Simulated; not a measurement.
The system is MgTe.

```
Te Mg
1.0
     0.00000    2.97240    2.97240
     2.97240    0.00000    2.97240
     2.97240    2.97240    0.00000
Te Mg
1 1
Direct
  0.50000 0.50000 0.50000
  0.00000 0.00000 0.00000
```

The cell comes from a database or a generator and needn't be the stable form of this composition.

Program: an electronic-structure code. Alike in all runs: potentials or basis built-in PAW; cell as given; k mesh 4 × 4 × 4; smearing fermi-dirac 0.05 eV; the mesh is coarse, so values aren't converged.

Task: Order these runs on this cell by their band gap on the k mesh, lowest first.
A. level HF; spin off; cutoff (eV) 420; points for each segment of the path 4
B. level r2SCAN50; spin off; cutoff (eV) 500; points for each segment of the path 4
C. level PBEsol0; spin off; cutoff (eV) 420; points for each segment of the path 4
D. level PBE0; spin SOC, no magnetisation; cutoff (eV) 420

Result: D (1.44 eV), C (1.74 eV), B (3.29 eV), A (6.33 eV).

Caveats: all runs use coarse meshes; spin-orbit coupling is left out, which moves the levels of the heavy elements (some runs).

A k mesh can miss the band edges.

Wall time of the runs with 2 atoms in the input: PBE0 single point with spin-orbit coupling, 60 s; HF band structure, 75 s; PBEsol0 band structure, 83 s; r2SCAN50 band structure, 86 s. They ran on 2 threads of Arm Neoverse V1 or Arm Neoverse V2. This isn't a like-for-like benchmark. The hosts were shared with other jobs. The program was a development build.
